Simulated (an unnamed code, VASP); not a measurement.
# One calculation of Cu, two programs

Contents of INCAR:

```
SYSTEM = Cu
  PREC = Accurate
  ENCUT = 600
  EDIFF = 1E-6
  ISMEAR = 0
  SIGMA = 0.1
  LREAL = .FALSE.
  LASPH = .TRUE.
  NELM = 60
  ALGO = Normal
  ISIF = 3
  LWAVE = .FALSE.
  LCHARG = .FALSE.
  GGA = CA
  IBRION = 2
  NSW = 100
  EDIFFG = -0.002
```

The input KPOINTS:

```
Automatic mesh
0
G
  20 20 20
  0 0 0
```

Contents of POSCAR:

```
Cu
1.0
    0.0000000000      1.7598111923      1.7598111923
    1.7598111923      0.0000000000      1.7598111923
    1.7598111923      1.7598111923      0.0000000000
Cu
1
Direct
    0.0000000000      0.0000000000      0.0000000000
```

Input for the unnamed code:

```yaml
crystal:
  lattice:
    - [0.0, 1.7598111923, 1.7598111923]
    - [1.7598111923, 0.0, 1.7598111923]
    - [1.7598111923, 1.7598111923, 0.0]
  atoms:
    - { symbol: Cu, position: [0.0, 0.0, 0.0] }
basis:
  ecutwfc: 420
kpoints:
  mp_grid: { grid: [20, 20, 20] }
hamiltonian:
  xc: lda
  pseudopotentials: { kind: paw, paw: { folder: soft_1 } }
scf:
  occupations: { method: gaussian, width: 0.1 }
output:
  forces: true
  stress: true
  eigenvalues: true
  write_density: true
  write_potential: true
  elf: true
  volumetric_format: npy
relax:
  adjacent_minimum: "off"
  f_tol: 0.002
  max_steps: 80
  cell: { stress_tol: 0.02 }
```

Alike in both runs: task relaxation of cell and atoms; functional LDA; k mesh 20 × 20 × 20; occupations gaussian, width 0.1 eV; no spin polarisation.

|  | VASP | unnamed code |
| --- | --- | --- |
| version | VASP 6.6.1 | unnamed code |
| potentials or method | VASP PAW LDA potentials, release 64 (Cu) | scalar-relativistic, plane waves, PAW |
| plane-wave cutoff (eV) | 600 | 420 |
| valence electrons in the cell | 11 | 19 |

|  | VASP | unnamed code | unnamed code less VASP |
| --- | --- | --- | --- |
| gap on the k mesh at the Fermi level, each at its own relaxed structure (eV) | none | none | - |
| relaxed volume (Å³/atom) | 10.94 | 10.88 | -0.055 |
| relaxed cell length with the largest relative difference (Å) | 2.492 | 2.488 | -0.0041 |

A gap of «none» marks a metal or a gap that the smearing closes. The two sets of potentials don't hold the same shells in valence. The unnamed code warned: «pseudo_functional_mismatch».

How long it took:

|  | unnamed code | VASP |
| --- | --- | --- |
| wall time | 1.8 s | not given |
| run on | 4 threads | 1 core |
| processor | AMD EPYC 9R45 (Zen 5) | Intel Xeon Platinum 8175M (Skylake/Cascade Lake) |
| launch command | `dft run input.yaml --threads 4 --pin off --max-ram 10240MiB --backend cpu --events-out ev --progress --plain --runs-dir out` | `mpirun -np 1 vasp_std > vasp.out` |

Each run was timed once on a shared host, so it is rough. The unnamed code's time covers its whole relaxation, of 4 steps. The unnamed code was a development build.
